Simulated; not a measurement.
¹⁰⁵Pd nuclear quadrupole resonance in Cs2PdCl4

Cell: a computed structure from the Materials Project (it need not be an observed phase), taken as it stands.

```yaml
crystal:
  lattice:
    - [5.31840, -5.31677, 0.00000]
    - [5.31840, 5.31677, 0.00000]
    - [0.00000, 0.00000, 9.32623]
  atoms:
    - { symbol: Cs, position: [0.50333, 0.00560, 0.75000] }
    - { symbol: Cs, position: [0.49667, 0.99440, 0.25000] }
    - { symbol: Cs, position: [0.99440, 0.49667, 0.75000] }
    - { symbol: Cs, position: [0.00560, 0.50333, 0.25000] }
    - { symbol: Pd, position: [0.00000, 0.00000, 0.50000] }
    - { symbol: Pd, position: [0.00000, 0.00000, 0.00000] }
    - { symbol: Cl, position: [0.21827, 0.78173, 0.99397] }
    - { symbol: Cl, position: [0.78173, 0.21827, 0.49397] }
    - { symbol: Cl, position: [0.21827, 0.78173, 0.50603] }
    - { symbol: Cl, position: [0.78173, 0.21827, 0.00603] }
    - { symbol: Cl, position: [0.21828, 0.21828, 0.50000] }
    - { symbol: Cl, position: [0.78172, 0.78172, 0.00000] }
    - { symbol: Cl, position: [0.21828, 0.21828, 0.00000] }
    - { symbol: Cl, position: [0.78172, 0.78172, 0.50000] }
```

Sites (sets of like atoms) are named by element and the number of their first atom in this list.

All values are calculated (DFT, r2SCAN, plane waves and PAW, scalar-relativistic, 500 eV cutoff, Γ-centred 4×4×3 k-points, Fermi–Dirac smearing 0.02 eV), not measured.

¹⁰⁵Pd: I = 5/2, Q = 660.0 mb (year-2017 value). Static lattice, zero field.

Q: At which frequencies do the ¹⁰⁵Pd NQR lines lie?

A: For I = 5/2 and η = 0 the lines are 3|C_Q|/20 and twice that; η pulls their ratio below 2.

| site | atoms | V_zz (10²¹ V/m²) | C_Q (MHz) | η | line frequencies (MHz) |
| --- | --- | --- | --- | --- | --- |
| Pd | 5, 6 | -18.70 | -299 | 0.00 | 44.8, 89.6 |

Without spin–orbit coupling (the program notes it for Pd) the gradients can shift by some per cent, and by up to a factor of two, as the program warns. With these PAW files V_zz is typically within 2 to 3 % of all-electron values, but misses above 10 % occur on Pd.

The run behind this (14 atoms in its input) took 76 s (wall time) on one thread of Intel Xeon Platinum 8488C (Sapphire Rapids). Command: `dft run input.yaml --threads 1 --pin off --max-ram 2560MiB --backend cpu --events-out ev --progress --plain --runs-dir out`. The host was shared, so the time is rough. The program was a development build.
